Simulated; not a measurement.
Input and command of a plane-wave DFT calculation:

```yaml
crystal:
  lattice:
    - [2.7789296501, 0.0, 0.0]
    - [0.0, 2.7789296501, 3.56]
    - [0.0, 0.0, 7.12]
  atoms:
    - { symbol: Mn, position: [0.0, 0.0, 0.0], spin: 4.0 }
    - { symbol: Rh, position: [0.5, 0.5, 0.0] }
    - { symbol: Mn, position: [0.0, 0.0, 0.5], spin: -4.0 }
    - { symbol: Rh, position: [0.5, 0.5, 0.5] }
basis:
  ecutwfc: 420
kpoints:
  mp_grid: { grid: [16, 16, 16] }
hamiltonian:
  xc: pbe
scf:
  occupations: { method: gaussian, width: 0.1 }
  lower_state_search: "off"
output:
  forces: true
  stress: true
  eigenvalues: true
  populations: true
magnetization:
  spin_polarized: true
```

```bash
dft run input.yaml --threads 1 --pin off --max-ram 2560MiB --backend cpu --events-out ev --progress --plain --runs-dir out
```

Processor: Arm Neoverse V2, 1 thread, on a host shared with other jobs.

Question: Estimate time, memory and problem size.

Answer: About 110 s on 1 thread of Arm Neoverse V2 (shared host), peak memory 1.7 GiB. It solves 44 bands at 657 k points (the mesh reduced by the symmetry that the task leaves, which can be less than the crystal's) with about 1071 plane waves, in 12 SCF iterations.
